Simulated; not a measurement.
## CuCl

**What was measured.** A printed reference work, data compilation reports, for a bulk crystal of CuCl: lattice constant a 5.416 Å.

Method: r²SCAN, scalar-relativistic; no spin polarisation; PAW, 500 eV, Γ-centred 12×12×12 mesh, 0.05 eV Gaussian smearing. The datasets are the program's generated set soft_2.

```yaml
crystal:
  lattice:
    - [0.00000, 2.67824, 2.67824]
    - [2.67824, 0.00000, 2.67824]
    - [2.67824, 2.67824, 0.00000]
  atoms:
    - { symbol: Cu, position: [0.00000, 0.00000, 0.00000] }
    - { symbol: Cl, position: [0.75000, 0.75000, 0.75000] }
```

The chain of runs began from a cell as deposited in COD, expanded in volume.

The cell above was scaled in volume, its shape and atoms being fixed by the lattice's symmetry. Energies are counted from the cell above.

| V (Å³/atom) | ΔE (meV/atom) | P from the stress (GPa) |
| --- | --- | --- |
| 18.443 | 6.03 | 2.60 |
| 18.827 | 1.47 | 1.23 |
| 19.211 | 0.00 | 0.02 |
| 19.595 | 1.26 | -1.05 |
| 19.979 | 4.95 | -2.00 |
| 20.556 | 14.42 | -3.23 |

Problem. Do the energies and the pressures agree? Compare −ΔE/ΔV between neighbouring points (1 meV/Å³ = 0.1602 GPa) with the mean of their pressures.

Solution. 
```
interval (Å³/atom)  −ΔE/ΔV (GPa)  mean P (GPa)
    18.44 to 18.83           1.9           1.9
    18.83 to 19.21           0.6           0.6
    19.21 to 19.60          -0.5          -0.5
    19.60 to 19.98          -1.5          -1.5
    19.98 to 20.56          -2.6          -2.6
```
They differ by 0.02 GPa at most.

Problem. What do the two routes give for V0, B0 and B0′?

Solution. A third-order Birch–Murnaghan fit of the energies: V0 = 19.22 Å³/atom, B0 = 57 GPa, B0′ = 5.1. A polynomial of P in ln V, with B = −dP/d ln V at P = 0: V0 = 19.22 Å³/atom, B0 = 57 GPa, B0′ = 5.1.

B0·V0 = 56.9 GPa × 19.22 Å³ = 6.82 eV/atom sets the scale: near the minimum ΔE ≈ ½ B0 V0 x², with x = V/V0 − 1, and a pressure of 0.6 GPa squeezes the volume by about 1 %. At the ends of the curve: x = −4.0 % predicts 5.6 meV/atom and the run gives 6.0; x = +7.0 % predicts 16.5 meV/atom and the run gives 14.4. The curve is steeper than the parabola on the compressed side and flatter on the expanded side: the bulk modulus rises with pressure.

**Against experiment.** Against the measured lattice constant a of CuCl, 5.416 Å (a printed reference work, data compilation), the calculated 5.356 Å is off by -1.1 %. The calculation is for a static lattice, without zero-point motion or thermal expansion.

Run times: 6 of the runs behind this (r2SCAN single point; inputs of 2 atoms) needed 1.3 to 7.7 s of wall time each (median 1.4 s), on 4 threads of Intel Xeon 6975P-C (Granite Rapids). Launch command: `dft run input.yaml --threads 4 --pin off --max-ram 7168MiB --backend cpu --events-out ev --progress --plain --runs-dir out`. The hosts were shared with other jobs. The program was a development build.
